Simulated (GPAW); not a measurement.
The system is BaTiO3.

```
CELL_PARAMETERS angstrom
3.99980 0.00000 0.00000
0.00000 3.99980 0.00000
0.00000 0.00000 4.01800
ATOMIC_POSITIONS crystal
Ba 0.00000 0.00000 0.00000
Ti 0.50000 0.50000 0.49000
O 0.00000 0.50000 0.51700
O 0.50000 0.00000 0.51700
O 0.50000 0.50000 0.01900
```

```yaml
Program: GPAW 26.7.0
Task: relaxation of cell and atoms
Functional: BLYP
Dispersion: D3(BJ)
Potentials_or_basis: PAW data sets generated in the run's folder for this functional
Cutoff: 800 eV
Basis: pw
k_mesh: 4 × 4 × 4
Occupations: fermi-dirac, width 0.05 eV
Spin: no spin polarisation
```

At the start: pressure 1.5 GPa; volume 12.86 Å³/atom.

Problem. Where does the relaxation end?

Solution. Over 41 steps the energy falls by 5.0 meV/atom and the volume is 13.16 Å³/atom (+2.3 %); space group P4mm (No. 99, to 0.05 Å).

The path:
```
step  energy change (eV)  largest force (eV/Å)  pressure (GPa)  volume (Å³)
   1              0.0000                0.2848            1.49        64.28
   3             -0.0049                0.1984            1.32        64.42
   5             -0.0112                0.0651            0.98        64.73
   7             -0.0149                0.1135            0.40        65.16
   9             -0.0187                0.0793           -0.46        65.61
  11             -0.0220                0.1105           -1.07        65.90
  13             -0.0249                0.0305           -0.16        65.77
  15             -0.0245                0.1010            0.57        65.63
  17             -0.0251                0.0348            0.20        65.70
  19             -0.0252                0.0412            0.01        65.75
  21             -0.0253                0.0304            0.03        65.75
  23             -0.0253                0.0186            0.05        65.75
  25             -0.0253                0.0117            0.08        65.75
  27             -0.0254                0.0222            0.08        65.76
  29             -0.0254                0.0251            0.04        65.78
  31             -0.0255                0.0105           -0.05        65.79
  33             -0.0251                0.0050           -0.10        65.80
  35             -0.0251                0.0047           -0.09        65.80
  37             -0.0251                0.0040           -0.08        65.79
  39             -0.0251                0.0030           -0.06        65.79
  41             -0.0251                0.0042           -0.04        65.78
```

Final structure:
```xyz
5
Lattice="3.9869 0.0000 0.0000 0.0000 3.9869 0.0000 0.0000 0.0000 4.1381" Properties=species:S:1:pos:R:3 pbc="T T T"
Ba    0.0000    0.0000   -0.0229
Ti    1.9935    1.9935    1.9717
O     0.0000    1.9935    2.1475
O     1.9935    0.0000    2.1475
O     1.9935    1.9935    0.1409
```

Caveat: the k mesh is coarse; the real-space grid changes only in steps as the cell moves.

The BLYP+D3(BJ) cell relaxation behind this (5 atoms in its input) took 21 min of wall time on one thread of Arm Neoverse V1. The host was shared with other jobs.
